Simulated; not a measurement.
# MgPd: pressure against volume

MgPd, Pm-3m, a = 3.141 Å. The structure is a COD entry; whether it is the stable form wasn't checked. The program: PBEsol, PAW, 420 eV, Γ-centred 14×14×14 mesh on 2 atoms, Gaussian smearing 0.10 eV; no spin polarisation. Symmetry fixes shape and atoms, so the cell is only scaled; pressure is positive in compression.

```tsv
V (Å³/atom)	P (GPa)
13.640	?
14.105	12.30
14.570	7.48
15.035	3.42
15.500	-0.01
15.965	-2.90
16.430	-5.34
17.050	-8.00
```

Task: Take V0 = 15.500 Å³/atom, count pressures from its P0 = -0.01 GPa, fit the third-order Birch–Murnaghan form to the other rows, and predict the missing pressure.

Result: With the Eulerian strain f = ½[(V0/V)^(2/3) − 1] and y = (P − P0)/[3f(1 + 2f)^(5/2)], the form is the line y = B0 + 1.5 B0 (B0′ − 4) f. Rows (f, y): 0.03245, 108.1; 0.02106, 106.9; 0.01026, 105.9; -0.00976, 103.7; -0.01905, 102.8; -0.03078, 101.4. Means f = 0.0006967, y = 104.80; Σ(Δf)² = 0.003004, ΣΔfΔy = 0.3161; the slope is their ratio. y = 104.7 + 105.2 f GPa, so B0 = 104.7 GPa and B0′ = 4 + 2 × (105.2)/(3 × 104.7) = 4.67. At V = 13.640, f = 0.04448, y = 109.38 and P = 18.05 GPa. The run gave 18.04 GPa, so the fit is 0.01 GPa too high, a small miss on the scale of the series.

Wall-clock times with 2 atoms in the input, where recorded: PBEsol single point (7 runs), 3 to 3.4 s each; PBEsol cell relaxation, 15 s. They ran on one thread of Arm Neoverse V1. The times give a sense of scale, and aren't a controlled comparison. The hosts were shared, so the times are rough. The program was a development build.
